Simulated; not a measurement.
**Fe under changes of volume**

One of the cells (12.172 Å³/atom); the others are scaled copies at fixed shape and fractional positions:

```
Fe
1.0
     2.41537    0.00000    0.00000
     1.20126    2.35867    0.00000
     0.00726   -0.00016    4.27309
Fe
2
Cartesian
  0.6084 0.5412 1.0683
  3.0155 1.8173 3.2048
```

This isn't the form of Fe at room conditions, which is bcc.

| Item | Value |
| --- | --- |
| Program | unnamed code |
| Functional | PBEsol |
| Potentials or basis | all-electron LAPW, scalar-relativistic |
| Cutoff | 353 eV (chosen from the basis error) |
| Basis error allowed | 0.0005 eV/atom |
| k mesh | 12 × 11 × 6 |
| Occupations | fermi-dirac, width 0.05 eV |
| Spin | collinear spin, ferromagnetic start |
| Starting moments | [3.0, 3.0] μB |

```csv
volume (Å³/atom),energy over the lowest point (meV/atom),pressure (GPa),moment (μB per cell),largest force (eV/Å)
11.442,0.00,-3.6,4.69,0.073
11.685,7.92,-6.7,4.80,0.073
11.929,20.20,-9.5,4.90,0.074
12.172,36.59,-11.9,5.00,0.072
12.415,56.40,-13.9,5.11,0.071
12.659,78.94,-15.8,5.20,0.069
12.902,?,?,?,?
```

**Question.** What does the run at 12.902 Å³/atom give?

**Answer.** Energy over the lowest point 104.25 meV/atom; pressure -17.5 GPa; moment 5.27 μB per cell; largest force 0.066 eV/Å.

Worked out: A Birch-Murnaghan fit of order 3 (a polynomial in V^(-2/3)) to the other rows has its minimum at 11.22 Å³/atom, just outside them, with B0 = V·E''(V) = 187 GPa and B' = 6.0 at fixed shape and positions, which overstates the stiffness. It gives 103.95 meV/atom at 12.902 Å³/atom, against the run's 104.25, and -dE/dV = -17.2 GPa, against -17.5. A straight line through the other rows of the moment, of slope 0.42 μB per Å³/atom, extrapolates to 5.31 μB, against the run's 5.27.

Energies are extrapolated to zero smearing.

Time and hardware: 7 timed runs behind this (PBEsol single point; inputs of 2 atoms) took 88 s to 1.7 min of wall time each (median 90 s), on 2 threads of Arm Neoverse V2. Launch command: `dft run input.yaml --threads 2 --pin off --max-ram 6144MiB --backend cpu --events-out ev --progress --plain --runs-dir out`. The hosts were shared with other jobs. The program was a development build.
